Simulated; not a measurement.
Input and command of a calculation (plane waves; scalar-relativistic PAW potentials unless the input names others):

```yaml
crystal:
  lattice:
    - [0.0, 2.0352630592, 2.0352630592]
    - [2.0352630592, 0.0, 2.0352630592]
    - [2.0352630592, 2.0352630592, 0.0]
  atoms:
    - { symbol: Al, position: [0.5, 0.5, 0.5] }
    - { symbol: "N", position: [0.0, 0.0, 0.0] }
basis:
  ecutwfc: 420
kpoints:
  mp_grid: { grid: [10, 10, 10] }
hamiltonian:
  xc: pbe
scf:
  occupations: { method: gaussian, width: 0.05 }
  mixing: { algorithm: anderson, beta: 1.0, ndim: 1, preconditioner: none }
  max_iter: 60
output:
  forces: true
  eigenvalues: true
  stress: true
```

```bash
dft run input.yaml --threads 1 --pin off --max-ram 2560MiB --backend cpu --events-out ev --progress --plain --runs-dir out
```

Abridged log:
```
Basis set: ecut = 420 eV, 331 PW (Γ), exchange–correlation on 40×40×40 points (8 copies of the dense FFT grid, shifted against one another)
Bands: 8, of which v1, the nominal top of the filled ones, is band 4 counted from 1 (3 counted from 0)
Symmetry: 48 space group operations
k-points: 47 of 1000
SCF iter   1: F=—  HF=-923.916565 eV  |F-HF|=—  |Δ(HF+E_count)|=         —  Δρ=1.24e-3  dr2=6.20e-5  ethr=1.77e-3  ⟨swp⟩=4.5  Hψ=2535  notcnv=0
SCF iter   2: F=—  HF=-923.916704 eV  |F-HF|=—  |Δ(HF+E_count)|=   1.38e-4  Δρ=2.88e-4  dr2=1.15e-5  ethr=7.75e-7  ⟨swp⟩=2.0  Hψ=942  notcnv=0
SCF iter   3: F=—  HF=-923.916715 eV  |F-HF|=—  |Δ(HF+E_count)|=   1.16e-5  Δρ=4.31e-4  dr2=2.74e-5  ethr=1.43e-7  ⟨swp⟩=2.0  Hψ=559  notcnv=0
SCF iter   4: F=—  HF=-923.916729 eV  |F-HF|=—  |Δ(HF+E_count)|=   1.34e-5  Δρ=6.86e-4  dr2=6.91e-5  ethr=1.43e-7  ⟨swp⟩=2.0  Hψ=564  notcnv=0
SCF iter   5: F=—  HF=-923.916763 eV  |F-HF|=—  |Δ(HF+E_count)|=   3.40e-5  Δρ=1.09e-3  dr2=1.75e-4  ethr=1.43e-7  ⟨swp⟩=2.5  Hψ=617  notcnv=0
SCF iter   6: F=—  HF=-923.916849 eV  |F-HF|=—  |Δ(HF+E_count)|=   8.60e-5  Δρ=1.73e-3  dr2=4.42e-4  ethr=1.43e-7  ⟨swp⟩=3.1  Hψ=678  notcnv=0
SCF iter   7: F=—  HF=-923.917066 eV  |F-HF|=—  |Δ(HF+E_count)|=   2.17e-4  Δρ=2.76e-3  dr2=1.12e-3  ethr=1.43e-7  ⟨swp⟩=3.2  Hψ=821  notcnv=0
SCF iter   8: F=—  HF=-923.917617 eV  |F-HF|=—  |Δ(HF+E_count)|=   5.51e-4  Δρ=4.39e-3  dr2=2.83e-3  ethr=1.43e-7  ⟨swp⟩=3.0  Hψ=898  notcnv=0
   ...
SCF iter  39: F=—  HF=-1097.011225 eV  |F-HF|=—  |Δ(HF+E_count)|=    2.90e1  Δρ=1.53e0  dr2=3.40e2  ethr=1.43e-7  ⟨swp⟩=12.9  Hψ=3624  notcnv=0
SCF iter  40: F=—  HF=-1068.011025 eV  |F-HF|=—  |Δ(HF+E_count)|=    2.90e1  Δρ=1.53e0  dr2=3.40e2  ethr=1.43e-7  ⟨swp⟩=6.4  Hψ=6192  notcnv=0
Mixer restart at iter 40: flushing history
iteration 40: the SCF's residuals had fallen too slowly under its mixing. It goes on by minimising its free energy, and can end on another state than longer mixing would; under `scf.algorithm: density_mixing` no SCF does so, but by `scf.convergence.dm_fallback`
SCF iter  41: F=—  HF=-924.348364 eV  |F-HF|=—  |Δ(HF+E_count)|=    1.44e2  Δρ=1.80e-1  dr2=1.86e0  ethr=1.43e-7  ⟨swp⟩=3.0  Hψ=4996  notcnv=0
SCF iter  42: F=—  HF=-923.919236 eV  |F-HF|=—  |Δ(HF+E_count)|=   4.29e-1  Δρ=7.54e-3  dr2=8.10e-3  ethr=1.43e-7  ⟨swp⟩=2.9  Hψ=2870  notcnv=0
SCF iter  43: F=—  HF=-923.916709 eV  |F-HF|=—  |Δ(HF+E_count)|=   2.53e-3  Δρ=3.77e-4  dr2=1.71e-5  ethr=1.43e-7  ⟨swp⟩=2.4  Hψ=2367  notcnv=0
SCF iter  44: F=—  HF=-923.916707 eV  |F-HF|=—  |Δ(HF+E_count)|=   2.66e-6  Δρ=6.15e-5  dr2=4.59e-7  ethr=1.43e-7  ⟨swp⟩=1.9  Hψ=1776  notcnv=0
SCF iter  45: F=-923.916706 eV  HF=-923.916706 eV  |F-HF|=4.62e-9  |Δ(HF+E_count)|=   1.42e-7  Δρ=8.49e-6  dr2=6.17e-9  ethr=1.25e-9  ⟨swp⟩=2.5  Hψ=1257  notcnv=0
SCF iter  46: F=-923.916706 eV  HF=-923.916706 eV  |F-HF|=4.62e-9  |Δ(HF+E_count)|=  1.49e-11  Δρ=8.50e-6  dr2=6.17e-9  ethr=7.72e-11  ⟨swp⟩=2.0  Hψ=1257  notcnv=0
SCF 1 converged in 46 iterations: F = -923.916706 eV  dr2 = 6.17e-9
SCF converged after 46 iterations
Free energy (F): -923.916706 eV
Harris-Foulkes:  -923.916706 eV  (|F-HF|=4.62e-9)
Internal energy: -923.916706 eV  (E = F + TS)
E sigma→0 (E₀):  -923.916706 eV
Fermi energy:    13.161712 eV
--- Forces (eV/Å), atoms counted from 1 ---
  atom   1  Al     0.00000000     0.00000000     0.00000000
  atom   2  N      0.00000000     0.00000000     0.00000000
--- Stress (GPa, compression-positive) ---
        0.004646       0.000000       0.000000
        0.000000       0.004646       0.000000
        0.000000       0.000000       0.004646
  P = ⅓ Tr σ = 0.0046 GPa (0.046 kbar)
```

One setting here is unusual or wrong in general: mixing far too strong (scf.mixing: not typed → {"algorithm": "anderson", "beta": 1.0, "ndim": 1, "preconditioner": "none"}). For this cell it did little harm to the result: the run converged in 46 SCF iterations (reference: 6) with an energy at zero smearing within 0.01 meV/atom of the reference's, pressure 0.00 GPa, largest force 0.000 eV/Å, gap on the mesh 4.44 eV. A reference run from the same start on usual settings converged with pressure 0.00 GPa, largest force 0.000 eV/Å, gap on the mesh 4.44 eV.

Time: 5.8 s on 1 thread of Arm Neoverse V1, on a shared host, peak memory 0.25 GiB.